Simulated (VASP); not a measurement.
Wanted: the native input for a VASP 6.6.1 run.

```yaml
Task: relaxation of shape and atoms at fixed volume
Functional: PBE
Potentials_or_basis: VASP PAW PBE potentials, release 64 (Al, Ga_d, N)
Cutoff: 600 eV
k_mesh: 8 × 8 × 6
Occupations: gaussian, width 0.02 eV
Spin: no spin polarisation
Dipole_correction: no
Further_INCAR_settings: ALGO = Normal; EDIFF = 1e-07; IBRION = 2; EDIFFG = -0.01; NSW = 50; ISIF = 4
```

The structure of AlGaN2 lies in POSCAR:

```
AlGaN2
1.0
    3.0375799311      0.0000000000      0.0000000000
    0.0000000000      3.0375799311      0.0000000000
    0.0000000000      0.0000000000      4.2728057505
Al Ga N
1 1 2
Direct
    0.5000000000      0.5000000000      0.5000000000
    0.0000000000      0.0000000000      0.0000000000
    0.5000000000      0.0000000000      0.7382061151
    0.0000000000      0.5000000000      0.2617938849
```

The cell comes from a database or a generator and needn't be the stable form of this composition.

These files were run (other wordings do the same):

INCAR

```
ALGO     = Normal         # electronic algorithm
EDIFF    = 1E-7           # SCF threshold, eV
EDIFFG   = -0.01          # ionic threshold
ENCUT    = 600            # plane-wave cutoff, eV
GGA      = PE             # functional
IBRION   = 2              # ionic algorithm
ISIF     = 4              # what is computed and relaxed
ISMEAR   = 0              # smearing method
LASPH    = T              # aspherical terms in the spheres
LCHARG   = F              # write CHGCAR
LREAL    = F              # projectors in reciprocal space
LWAVE    = F              # write WAVECAR
NELM     = 60             # most SCF steps
NSW      = 50             # ionic steps
PREC     = Accurate       # precision mode
SIGMA    = 0.02           # smearing width, eV
```

KPOINTS

```
k-points
0
Gamma
  8 8 6
```

Potentials or basis: VASP PAW PBE potentials, release 64 (Al, Ga_d, N).

Run with:

```sh
$ cat potpaw_PBE.64/Al/POTCAR potpaw_PBE.64/Ga_d/POTCAR potpaw_PBE.64/N/POTCAR > POTCAR
$ mpirun -np 1 vasp_std > vasp.out
```

Results of the run:

```json
{
  "Energy gained by relaxing": "0.0 meV/atom",
  "Ionic steps": "2",
  "Pressure after relaxing": "30.1 GPa",
  "Largest force after relaxing": "0.009 eV/Å",
  "Band gap on the k mesh": "3.37 eV, indirect (least direct gap 3.61 eV)"
}
```

Caveat: the pressure on the cell as given is tens of GPa.

Wall time 38 s on 1 thread of AMD EPYC 9R45 96-Core Processor (Zen 5), on a shared host, peak memory 0.16 GiB.
